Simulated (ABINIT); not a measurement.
# CdTe in ABINIT: the effect of target pressure

The system is CdTe.

```
CELL_PARAMETERS angstrom
0.00000 3.20500 3.20500
3.20500 0.00000 3.20500
3.20500 3.20500 0.00000
ATOMIC_POSITIONS crystal
Te 0.75000 0.75000 0.75000
Cd 0.00000 0.00000 0.00000
```

Alike in all runs:

- Program: ABINIT 10.8.3 (patched build)
- Task: relaxation of cell and atoms
- Functional: PBE
- Potentials or basis: JTH PAW PBE v2.0
- Cutoff: 599 eV
- k mesh: 7 × 7 × 7
- Occupations: fermi-dirac, width 0.05 eV
- Spin: no spin polarisation

Each run relaxes the cell or the atoms first.

```csv
target pressure,relaxed volume (Å³/atom),gap on the mesh (eV)
0 GPa,36.24,0.59
5 GPa,32.55,0.91
10 GPa,30.26,1.14
20 GPa,27.30,1.45
30 GPa,?,?
```

**Question.** What does the run with target pressure 30 GPa give?

**Answer.** Relaxed volume 25.38 Å³/atom; gap on the mesh 1.66 eV.

Worked out: In Murnaghan's law V^(-B') rises as a straight line in P. The other rows fit best with B' = 4.1, V0 = 36.23 Å³/atom and B0 = 37 GPa, which gives 25.41 Å³/atom at 30 GPa, against the run's 25.38. A parabola through the other rows of the gap on the mesh, of slope -0.0074 eV per GPa there, extrapolates to 1.50 eV, against the run's 1.66.

Caveats: spin-orbit coupling is left out, which moves the levels of the heavy elements; the volume moved by over 15 % (some runs); an odd mesh through Γ misses points on the zone boundary, where band edges often lie (some runs); the atomic spheres overlap (some runs).

Timing: 5 timed runs behind this (PBE cell relaxation; inputs of 2 atoms) needed 2.1 to 3.9 min of wall time each (median 3 min), on one thread of Arm Neoverse V1. Launch command: `abinit run.abi > log 2>&1`. The hosts were shared, so the times are rough.
